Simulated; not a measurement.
input.yaml

```yaml
crystal:
  lattice:
    - [2.9788725081, 0.0, 0.0]
    - [-1.489436254, 2.5797792666, 0.0]
    - [0.0, 0.0, 5.61765]
  atoms:
    - { symbol: Cd, position: [0.3333333333, 0.6666666667, 0.25] }
    - { symbol: Cd, position: [0.6666666667, 0.3333333333, 0.75] }
hamiltonian:
  xc: pbesol
  pseudopotentials:
    kind: paw
    paw:
      Cd: "pseudopotentials/Cd.paw"
basis:
  ecutwfc: 420
  fft_grid_basis: typed
kpoints:
  mp_grid: { grid: [12, 12, 6], shift: [0, 0, 0] }
magnetization:
  spin_polarized: false
scf:
  occupations: { method: fermi_dirac, width: 0.1 }
relax:
  max_steps: 60
  f_tol: 0.01
  cell: {}
```

Terminal output

```
Warning: the record states the generating functional pbe (its physics header spells it `PBE`), which answers neither for hamiltonian.xc's functional nor for the pbesol family's — results may be inconsistent (PPs are generated against a specific XC)
Engine: dft, aarch64-unknown-linux-gnu
Pseudopotentials: kind: paw
Pseudopotential: Cd, paw, valence charge 20, recommended cutoff 420 eV (normal) 
Functional definition: PBEsol
  exchange = pbesol_x
  correlation = pbesol_c
Crystal: 2 atoms, lattice volume = 43.171 Å³
Basis set: ecut = 420 eV, 835 PW (Γ), exchange–correlation on 40×40×80 points (8 copies of the dense FFT grid, shifted against one another)
Bands: 24, of which v1, the nominal top of the filled ones, is band 20 counted from 1 (19 counted from 0)
Symmetry: 24 space group operations
Space group: P63/mmc (ITA 194), of the structure as read, at distance tolerance 3.5e-5 Å
k-points: 76 of 864
Non-local potential: Cd, projectors of the file, l = 0: 3, l = 1: 2, l = 2: 2, l = 3: 1
PAW form: soft (Blöchl's): semilocal exchange-correlation on the pseudo side does not see the compensation charge
PAW frozen core: Cd, regenerated for the run's functional, and the local potential with it (the file was generated under x = pbe(κ = 0.804, μ = 0.2195149727645171), c = pbe(β = 0.06672455060314922))
PAW one-centre angular grid: Cd, 590 points (default); XC on 64 Gauss nodes
Initial density: superposition of atomic densities (neutral atoms: chi_scale 0, normalization atom), corrected by the library's trained network
Initial wavefunctions: pseudopotential atomic-orbital guess
Functional: x = pbesol(κ = 0.804, μ = 0.12345679012345678), c = pbesol(β = 0.046)
SCF iter   1: F=—  HF=-16368.126238 eV  |F-HF|=—  |Δ(HF+E_count)|=         —  Δρ=5.92e-3  dr2=1.32e-2  ethr=1.77e-3  ⟨swp⟩=5.5  Hψ=6949  notcnv=0
SCF iter   2: F=—  HF=-16368.122678 eV  |F-HF|=—  |Δ(HF+E_count)|=   3.56e-3  Δρ=1.80e-3  dr2=1.60e-3  ethr=3.30e-5  ⟨swp⟩=2.6  Hψ=3622  notcnv=0
SCF iter   3: F=—  HF=-16368.122153 eV  |F-HF|=—  |Δ(HF+E_count)|=   5.25e-4  Δρ=6.43e-4  dr2=1.74e-4  ethr=3.99e-6  ⟨swp⟩=2.1  Hψ=2509  notcnv=0
SCF iter   4: F=—  HF=-16368.122099 eV  |F-HF|=—  |Δ(HF+E_count)|=   5.45e-5  Δρ=1.36e-4  dr2=7.48e-6  ethr=4.34e-7  ⟨swp⟩=2.2  Hψ=2810  notcnv=0
SCF iter   5: F=—  HF=-16368.122119 eV  |F-HF|=—  |Δ(HF+E_count)|=   2.00e-5  Δρ=3.10e-5  dr2=4.39e-7  ethr=1.87e-8  ⟨swp⟩=2.5  Hψ=2728  notcnv=0
SCF iter   6: F=-16368.122119 eV  HF=-16368.122119 eV  |F-HF|=6.69e-10  |Δ(HF+E_count)|=   4.84e-8  Δρ=4.38e-6  dr2=7.60e-9  ethr=2.50e-10  ⟨swp⟩=4.0  Hψ=6107  notcnv=0
SCF 1 converged in 6 iterations: F = -16368.122119 eV  dr2 = 7.60e-9
relax step   1: F+E_penalty+E_count = -16368.12211893 eV  Δ(F+E_penalty+E_count) = +0.000e0 eV  max|allowed force component| = 8.327e-17 eV/Å  Δτ_max = 0.0000 Å  P = -1.417 GPa  Ω = 43.171 Å³  (6 SCF iters, dr2 threshold 1.00e-7 eV, accepted)
Crystal: 2 atoms, lattice volume = 41.975 Å³
...
SCF 5 converged in 4 iterations: F = -16368.134883 eV  dr2 = 7.39e-10
relax step   5: F+E_penalty+E_count = -16368.13488303 eV  Δ(F+E_penalty+E_count) = -1.247e-5 eV  max|allowed force component| = 4.452e-17 eV/Å  Δτ_max = 0.0000 Å  P = +0.004 GPa  Ω = 42.501 Å³  energy of the carried Pulay correction = +1.991e-4 eV  (4 SCF iters, dr2 threshold 9.71e-9 eV, accepted)
Initial wavefunctions: pseudopotential atomic-orbital guess (no wavefunctions were taken with the density)
iter 1 solved again at ethr=1.83e-9 eV; its pass at ethr=3.10e-3 eV (dr2=7.32e-7 eV) is discarded
SCF iter   1: F=—  HF=-16368.134646 eV  |F-HF|=—  |Δ(HF+E_count)|=         —  Δρ=6.11e-5  dr2=2.57e-7  ethr=1.83e-9  ⟨swp⟩=3.6  Hψ=12030  notcnv=0
SCF iter   2: F=—  HF=-16368.134660 eV  |F-HF|=—  |Δ(HF+E_count)|=   1.40e-5  Δρ=2.81e-5  dr2=6.04e-8  ethr=6.43e-10  ⟨swp⟩=2.6  Hψ=3456  notcnv=0
SCF iter   3: F=—  HF=-16368.134660 eV  |F-HF|=—  |Δ(HF+E_count)|=   5.59e-8  Δρ=8.23e-6  dr2=1.47e-8  ethr=1.51e-10  ⟨swp⟩=2.0  Hψ=2728  notcnv=0
SCF iter   4: F=—  HF=-16368.134660 eV  |F-HF|=—  |Δ(HF+E_count)|=   2.74e-9  Δρ=1.35e-6  dr2=1.62e-10  ethr=3.69e-11  ⟨swp⟩=2.4  Hψ=3346  notcnv=0
SCF iter   5: F=-16368.134660 eV  HF=-16368.134660 eV  |F-HF|=0.00e0  |Δ(HF+E_count)|=  3.04e-10  Δρ=5.69e-8  dr2=4.97e-13  ethr=1.00e-12  ⟨swp⟩=5.1  Hψ=6964  notcnv=0
SCF 6 converged in 5 iterations: F = -16368.134660 eV  dr2 = 4.97e-13
relax step   6: F+E_penalty+E_count = -16368.13465980 eV  Δ(F+E_penalty+E_count) = +2.232e-4 eV  max|allowed force component| = 4.452e-17 eV/Å  Δτ_max = 0.0000 Å  P = +0.005 GPa  Ω = 42.501 Å³  stress off target by 1.02e-2 GPa  SCF on the basis re-selected at this cell (its energy is not comparable with the rows above)  (5 SCF iters)
basis re-selected at this cell: Δ(F+E_penalty+E_count) = +2.232e-4 eV, ΔP = +0.001 GPa vs the last step (what re-selecting the basis moved, of the pressure what is left beyond the Pulay correction that the steps carried, after the strain that the cell walked since its last selection, with what the two solves' SCF thresholds leave and, on support functions, any second-order correction that the steps lacked; it is no measure of the basis error at this ecutwfc). This SCF's stress stands 1.02e-2 GPa from its target on what of the cell is left free (relax.cell.stress_tol is 5.00e-2 GPa) and its largest allowed force component is 4.45e-17 eV/Å (relax.f_tol is 1.00e-2 eV/Å): within both
SCF converged after 5 iterations
Free energy (F): -16368.134660 eV
Harris-Foulkes:  -16368.134660 eV  (|F-HF|=0.00e0)
Internal energy: -16368.122450 eV  (E = F + TS)
E sigma→0 (E₀):  -16368.128555 eV
Entropy (-TS):   -0.012210 eV (-6.105 meV/atom)
Fermi energy:    14.816014 eV
--- Per-component energies (eV) ---
  E_band       = -783.333171
  E_kinetic    = 1009.900731
  E_local      = -5853.431751  (includes V_loc(G=0)·N_el)
  E_nonlocal   = 70.167335
  E_hartree    = 2754.210423
  E_xc         = -352.056524
  E_vxc        = -443.615031  (∫ρ·V_xc dr)
  E_paw        = -8024.830987  (= ΣΔE_a)
  E_vpaw       = -1074.775300  (= ΣTr[D̂ρ^β])
  E_aug_tail   = 0.000025  (compensation charges beyond the density's cutoff)
  E_ewald      = -5972.765621
  E_core_change = 0.683919  (= ΣΔE_core)
  E_smearing   = -0.012210  (= −TS)
  E_closure    = 0.000000  (closes the sum)
  Σ components = -16368.134660   (vs F -16368.134660, Δ=0.00e0)
--- Forces (eV/Å), atoms counted from 1 ---
  atom   1  Cd     0.00000000    -0.00000000    -0.00000000
  atom   2  Cd    -0.00000000    -0.00000000     0.00000000
  max |Σ_I F_I| component: 1.85e-17 eV/Å
--- Stress (GPa, compression-positive) ---
        0.010161      -0.000000      -0.000000
       -0.000000       0.010161       0.000000
       -0.000000       0.000000      -0.004832
  P = ⅓ Tr σ = 0.0052 GPa (0.052 kbar)
--- Relaxed structure (5 steps of the walk, 5 accepted, 1 SCFs on fresh bases) ---
  F+E_penalty+E_count = -16368.13465980 eV   max|allowed force component| = 4.452e-17 eV/Å   (the final SCF, on the basis selected at the relaxed cell)
  cell:  # Å, volume = 42.5008 Å³
    - [2.92736700961258, -2.8368450328351013e-11, -2.0715322389899868e-33]
    - [-1.4636835047817223, 2.5351741965391636, -3.8054930978884776e-34]
    - [-4.012576461892721e-33, -3.084126023552452e-33, 5.726803640477838]
  atoms:
    - { symbol: Cd, position: [0.3333333333333333, 0.6666666666666665, 0.25000000000000006] }
    - { symbol: Cd, position: [0.6666666666666666, 0.33333333333333326, 0.7500000000000002] }
```

A run of the PBEsol relaxation behind this (2 atoms in its input) took 7.9 s of wall time on 4 threads (processor not recorded). The program was a development build.
